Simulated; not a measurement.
**YN: a trigonal deformation path**

One table from this session's results is given with a row withheld; the runs are named, their logs left out.

Method: DFT PBEsol, scalar-relativistic, plane waves, PAW.

## The starting structure

Symmetry: Fm-3m, No. 225, cubic system. The conventional cell has a = 4.877 Å, b = 4.877 Å, c = 4.877 Å, α = 90.00°, β = 90.00°, γ = 90.00°. Around Y (site symmetry m-3m) lie 6 N at 2.44 Å. N (site symmetry m-3m) is surrounded by 6 Y at 2.44 Å.

Coordinates:

```cif
data_structure
_symmetry_space_group_name_H-M 'P 1'
_symmetry_Int_Tables_number 1
_cell_length_a 3.4486
_cell_length_b 3.4486
_cell_length_c 3.4486
_cell_angle_alpha 60.000
_cell_angle_beta 60.000
_cell_angle_gamma 60.000
_cell_volume 29.00
loop_
_atom_site_label
_atom_site_type_symbol
_atom_site_fract_x
_atom_site_fract_y
_atom_site_fract_z
_atom_site_occupancy
Y1 Y 0.00000 0.00000 0.00000 1
N1 N 0.50000 0.50000 0.50000 1
```

The cell is taken as given, not relaxed at this level.

## The reference cell

Reference values: F = -4177.2394 eV; pressure -2.14 GPa; largest force 0.000 eV/Å; gap on the mesh 0.10 eV. It was computed beforehand with the settings of the runs below.

Set-up of the first run:

At fixed volume and fractional coordinates, lengths along (0.577, 0.577, 0.577) are scaled against those across it; ρ is that ratio over its starting value.

Contents of input.yaml:

```yaml
crystal:
  lattice:
    - [-1.0241058267, 2.0482116534, 2.0482116534]
    - [2.0482116534, -1.0241058267, 2.0482116534]
    - [2.0482116534, 2.0482116534, -1.0241058267]
  atoms:
    - { symbol: "Y", position: [0.0, 0.0, 0.0] }
    - { symbol: "N", position: [0.5, 0.5, 0.5] }
basis:
  ecutwfc: 420
kpoints:
  mp_grid: { grid: [14, 14, 14] }
hamiltonian:
  xc: pbesol
scf:
  occupations: { method: gaussian, width: 0.03 }
output:
  forces: true
  stress: true
  eigenvalues: true
```

On the command line:

```bash
> dft run input.yaml --threads 1 --pin off --max-ram 2560MiB --backend cpu --events-out ev --progress --plain --runs-dir out
```

Among the steps run: Point ρ = 0.500; Point ρ = 2.000; Point ρ = 0.710; At ρ = 1.410; Point ρ = 0.600; At ρ = 0.850; At ρ = 1.200; At ρ = 1.700; ρ = 0.930; ρ = 1.080.

One of the session's tables, all rows but one given; the rest of the session is left out.

Collected from the runs (energy zero: the undisturbed cell):

```
    ρ  ΔE (meV/atom)  pressure (GPa)
0.500          976.7           -14.4
0.600          829.6           -11.8
0.710          535.0            -7.1
0.850          164.0            -3.3
0.930           36.8            -2.4
1.000            0.0            -2.1
1.080           48.2            -2.4
1.200          291.2            -3.3
1.410         1079.2            -4.5
1.700              ?               ?
2.000         3223.0             2.0
```

Q: Estimate the row for ρ = 1.700 from the others.

Worked estimate for «ΔE (meV/atom)». A straight line through the neighbours (1.410, 1079.2) and (2.000, 3223.0) gives 1079.2 + (3223.0 − 1079.2) × (1.700 − 1.410) / (2.000 − 1.410) = 2132.9; a parabola fitted to 3 rows on both sides gives 2145.9.

As computed: ΔE (meV/atom): 2292.3; pressure (GPa): -2.6. In «ΔE (meV/atom)» the line misses by -159.4 and the parabola by -146.4.

Cost: 11 of the runs behind this (PBEsol single point; inputs of 2 atoms) took 2.1 to 7.3 s of wall time each (median 5.2 s), on one thread of Arm Neoverse V1. The hosts were shared with other jobs. The program was a development build.
